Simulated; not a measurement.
Here is a calculation.

input.yaml

```yaml
crystal:
  lattice:
    - [3.412, 0.0, 0.0]
    - [-1.706, 2.9548786777, 0.0]
    - [0.0, 0.0, 5.695]
  atoms:
    - { symbol: Ti, position: [0.0, 0.0, 0.0] }
    - { symbol: S, position: [0.6666666667, 0.3333333333, 0.75] }
    - { symbol: S, position: [0.3333333333, 0.6666666667, 0.25] }
hamiltonian:
  xc: lda
  pseudopotentials: { kind: paw }
kpoints:
  mp_grid: { grid: [7, 7, 4] }
scf:
  occupations: { method: fermi_dirac, width: 0.05 }
output:
  forces: true
  stress: true
elastic:
  mode: relaxed_ion
  stencil: two_point
```

Potentials or basis: built-in PAW.

Launch:

```sh
$ dft run input.yaml --threads 2 --pin off --max-ram 5632MiB --backend cpu --events-out ev --progress --plain --runs-dir out
```

Q: What does it give for the Voigt bulk modulus?

A: 28 GPa.

Q: What does it give for the pressure?

A: -4.0 GPa.

Stress tensor (GPa, compression positive):
```
-5.04  0.00  0.00
 0.00 -5.04  0.00
 0.00  0.00 -1.96
```

Caveat: the cell is more than 3 GPa from zero pressure, which shifts response properties; elastic constants of metals need much finer meshes, so these are rough; the PAW data sets come from PBE, with cores solved anew for the run's functional, which leaves a small shift of forces and pressure.

Run time: the LDA elastic-constant run behind this (3 atoms in its input) took 16 s of wall time on 2 threads of Intel Xeon 6975P-C (Granite Rapids), with a peak memory of 0.44 GiB. The host was shared, so the time is rough. The program was a development build.
